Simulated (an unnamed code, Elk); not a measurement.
# TaRu (Pm-3m): two all-electron programs compared

```
CELL_PARAMETERS angstrom
3.18700 0.00000 0.00000
0.00000 3.18700 0.00000
0.00000 0.00000 3.18700
ATOMIC_POSITIONS crystal
Ta 0.50000 0.50000 0.50000
Ru 0.00000 0.00000 0.00000
```

Cell and positions are as listed in the database, not relaxed. Both programs use PBEsol, scalar-relativistic bands, a 8×8×8 mesh for the density and a 16×16×16 mesh for the levels. Elk 11.2.3 with local patches: APW+lo, RKmax 7.5, extra and conduction local orbitals on the fine mesh. The unnamed code: LAPW with a basis error target of 1 meV/atom.

Question: How do the interband spectra along x compare, as means of ε₂ over windows of 3 eV (independent particles; Gaussian lines of σ = 0.15 eV in the unnamed code, Lorentzian lines of half width 0.19 eV in Elk)?

Answer: 

| window (eV) | Elk | unnamed code | unnamed code/Elk |
| --- | --- | --- | --- |
| 3 to 6 | 16.54 | 17.22 | 1.04 |
| 6 to 9 | 4.75 | 4.39 | 0.92 |
| 9 to 12 | 2.71 | 2.61 | 0.96 |
| 12 to 15 | 2.28 | 2.29 | 1.01 |
| 15 to 18 | 1.97 | 2.02 | 1.02 |

Lorentzian tails move some weight between windows, most of all next to a gap or a strong peak.

Question: And the Drude plasma energy along x?

Answer: Elk's sum at the mesh points (smearing 0.19 eV) gives 6.06 eV, the unnamed code's at the mesh points (smearing 0.027 eV) 6.14 eV, and a sum over the unnamed code's slopes with each state quadratic over its cell 6.23 eV. Sums at mesh points hang on mesh and smearing, so their spread is mostly sampling and not basis.

Limits of these numbers: cell far from its zero-pressure volume under this functional; no spin-orbit coupling on heavy atoms; large density of states at the Fermi level, a magnetic or distorted state may lie lower; these sums move with the mesh, by several per cent and more for small sheets.

Wall times with 2 atoms in the input: PBEsol band structure in the unnamed code, 3.1 min, on one thread of Arm Neoverse V1 (time covers all that its run computed). The hosts were shared, and the unnamed code was a development build.
